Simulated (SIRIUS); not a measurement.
## Th in SIRIUS: convergence with wave cutoff

Th:

```
CELL_PARAMETERS angstrom
-2.05500 2.05500 2.05500
2.05500 -2.05500 2.05500
2.05500 2.05500 -2.05500
ATOMIC_POSITIONS crystal
Th 0.00000 0.00000 0.00000
```

This isn't the form of Th at room conditions, which is fcc.

| Property | Result |
| --- | --- |
| Program | SIRIUS 7.12.0 |
| Task | single point |
| Functional | PBE |
| Potentials or basis | in-house norm-conserving actinide files, PBE (scalar relativistic) |
| Cutoff | 240 eV |
| Density cutoff | 960 eV |
| k mesh | 9 × 9 × 9 |
| Occupations | gaussian, width 0.05 eV |
| Spin | no spin polarisation |

These are the settings of the first run; the series varies wave cutoff, with any setting tied to it.

Hardware: 1 thread of AMD EPYC 9R45 96-Core Processor (Zen 5), on a shared host.

**Question.** The values tried are 240 eV, 345.6 eV, 470.4 eV, 614.4 eV, 777.6 eV, 960 eV, 1269.6 eV, 1622.4 eV, loosest first. From which on does the energy stay within 1 meV/atom of the tightest run that finished?

**Answer.** From 960 eV on.

```tsv
wave cutoff	energy less the tightest run, at zero smearing (meV/atom)	pressure (GPa)	SCF cycles	CPU time (s)	peak memory (GiB)
240 eV	280651.05	-2285.25	27	3.2	0.18
345.6 eV	73314.61	-1131.84	21	5	0.19
470.4 eV	8380.00	-246.07	21	7.4	0.2
614.4 eV	289.10	-17.11	23	7	0.2
777.6 eV	7.13	-3.80	25	15	0.21
960 eV	0.76	-3.53	23	18	0.25
1269.6 eV	0.35	-3.53	26	31	0.35
1622.4 eV	0.00	-3.53	23	40	0.44
```

Against the tightest run, the pressure stays within 0.1 GPa from 960 eV on. The tightest run that finished is the yardstick and may itself not be fully converged.
